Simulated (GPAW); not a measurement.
SnS in GPAW: convergence with bands over plane waves of the response

Input of the first run (bands over plane waves of the response 0.15); the others differ in this setting and in those tied to it:

The input run.py:

```python
import json
import numpy as np
from ase import Atoms
from ase.dft.bandgap import bandgap
from ase.io import write
from gpaw import GPAW, PW
from gpaw.response.g0w0 import G0W0

atoms = Atoms(['Sn', 'S'],
              cell=[[0.0, 3.265142, 3.265142],
                    [3.265142, 0.0, 3.265142],
                    [3.265142, 3.265142, 0.0]],
              scaled_positions=[[0.0, 0.0, 0.0],
                                [0.25, 0.25, 0.25]],
              pbc=True)

calc = GPAW(mode=PW(450),
            xc='LDA',
            kpts={'size': (3, 3, 3), 'gamma': True},
            occupations={'name': 'fermi-dirac', 'width': 0.001},
            nbands=19,
            convergence={'density': 1e-06},
            maxiter=150,
            txt='gpaw.txt')
atoms.calc = calc
energy = atoms.get_potential_energy()
calc.write('gs.gpw')
write('result.traj', atoms)
print(f'Energy: {energy:.6f} eV')
print('Fermi level:', round(calc.get_fermi_level(), 4), 'eV')
print(f'Gap: {bandgap(calc)[0]:.4f} eV, direct: {bandgap(calc, direct=True)[0]:.4f} eV')

calc.diagonalize_full_hamiltonian(nbands=35)
calc.write('full.gpw', mode='all')

ibz = calc.get_ibz_k_points()
gap, vbm, cbm = bandgap(calc, output=None)
gap, direct, _ = bandgap(calc, direct=True, output=None)
gamma = int(np.abs(ibz).sum(1).argmin())
kpts = sorted({gamma, vbm[1], cbm[1], direct[1]})
gw = G0W0(calc='full.gpw',
          filename='gw',
          ecut=120,
          ecut_extrapolation=False,
          relbands=(-1, 1),
          kpts=kpts,
          integrate_gamma='WS',
          nbands=31,
          ppa=True)
gw.calculate()
results = {mode: {key: np.asarray(r[key]).tolist() for key in ['f', 'eps', 'vxc', 'exx', 'sigma', 'Z', 'qp', 'sigma_eskn']}
           for mode, r in gw.all_results.items()}
json.dump({'kpts': ibz[kpts].tolist(), 'results': results}, open('gw.json', 'w'))
for mode, r in results.items():
    f, qp = np.array(r['f']), np.array(r['qp'])
    print(mode, 'quasiparticle energies (eV):')
    print(qp.round(3))
    print(mode, 'gap:', round(qp[f < 0.5].min() - qp[f > 0.5].max(), 4), 'eV')
```

Potentials or basis: the program's PAW data sets (release 1.2.1) made for this functional, pw.

Run with:

```sh
$ OMP_NUM_THREADS=1 python run.py
```

Measurements of this composition are mostly on another form, of space group No. 62.

Hardware: 1 thread of INTEL(R) XEON(R) PLATINUM 8581C CPU @ 2.10GHz (Emerald Rapids), on a shared host.

Question: The values tried are 0.15, 0.25, 0.4, 0.6, 0.8, 1, 1.4, loosest first. From which on does the quasiparticle gap at the points computed stay within 0.05 eV of the tightest run that finished?

Answer: From 0.6 on.

| bands over plane waves of the response | quasiparticle gap at the points computed (eV) | SCF cycles | CPU time (s) | peak memory (GiB) |
| --- | --- | --- | --- | --- |
| 0.15 | 1.124 | 10 | 23 | 0.35 |
| 0.25 | 1.146 | 10 | 29 | 0.35 |
| 0.4 | 1.191 | 10 | 38 | 0.35 |
| 0.6 | 1.237 | 10 | 51 | 0.36 |
| 0.8 | 1.259 | 10 | 65 | 0.36 |
| 1 | 1.273 | 10 | 75 | 0.37 |
| 1.4 | 1.284 | 10 | 98 | 0.42 |

The tightest run that finished is the yardstick and may itself not be fully converged.

Caveat, for the tightest run too: the k mesh is coarse (spacing up to 0.56 Å⁻¹), so the values aren't converged; the quasiparticle gap is taken among the few k points that were corrected; the long-wavelength limit can be off by a per cent or two; spin-orbit coupling is left out, which moves the levels of the heavy elements; an odd mesh through Γ misses points on the zone boundary, where band edges often lie.
